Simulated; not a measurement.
ZrNi: frozen-core PAW against all-electron methods

```
Zr Ni
1.0
     1.63400   -4.96850    0.00000
     1.63400    4.96850    0.00000
     0.00000    0.00000    4.10100
Zr Ni
2 2
Direct
  0.63910 0.36090 0.25000
  0.36090 0.63910 0.75000
  0.91830 0.08170 0.25000
  0.08170 0.91830 0.75000
```

Atom numbers follow the list: Zr1, Zr2, Ni3, Ni4.

The cell is COD entry 2310219, as deposited and not checked against the literature; nothing was relaxed.

Levels of theory: DFT, PBE, PAW with the program's default frozen-core files, scalar-relativistic; DFT, PBE, all-electron LAPW, scalar-relativistic.

For PAW: a Γ-centred 11×11×8 k mesh, Fermi–Dirac smearing of 0.05 eV, cutoff 420 eV, spin-polarised from start moments Ni3 1.5, Ni4 1.5 μB (the moments died away, and the run ended non-magnetic). LAPW targets a basis error of 1 meV/atom. The runs share mesh, smearing and spin set-up. Plane-wave (PAW) pressures include the program's estimate of the Pulay term.

Stress and pressure are positive in compression.

Levels count from the Fermi level.

| quantity | PAW | LAPW |
| --- | --- | --- |
| pressure (GPa) | 1.30 | 1.27 |
| stress xx (GPa) | 1.77 | 1.75 |
| stress yy (GPa) | 1.46 | 1.45 |
| stress zz (GPa) | ? | ? |
| force on Zr1, y (eV/Å) | -0.018 | -0.016 |
| force on Ni3, y (eV/Å) | 0.098 | 0.098 |
| highest filled level at A0 (eV) | -0.602 | -0.602 |
| lowest empty level at A0 (eV) | 0.469 | 0.469 |
| highest filled level at Z (eV) | -0.569 | -0.569 |
| lowest empty level at Z (eV) | 0.561 | 0.561 |
| highest filled level at Γ (eV) | -1.527 | -1.526 |
| lowest empty level at Γ (eV) | 0.017 | 0.016 |

**Question.** What belongs in the row "stress zz (GPa)", column "LAPW"?

**Answer.** 0.62.

**Question.** Give the missing entry: row "stress zz (GPa)", column "PAW".

**Answer.** 0.66.

Timing: of two timed runs behind this (inputs of 4 atoms), the shorter took 64 s of wall time and the longer 4 min, on one thread (processor not recorded). The program was a development build.
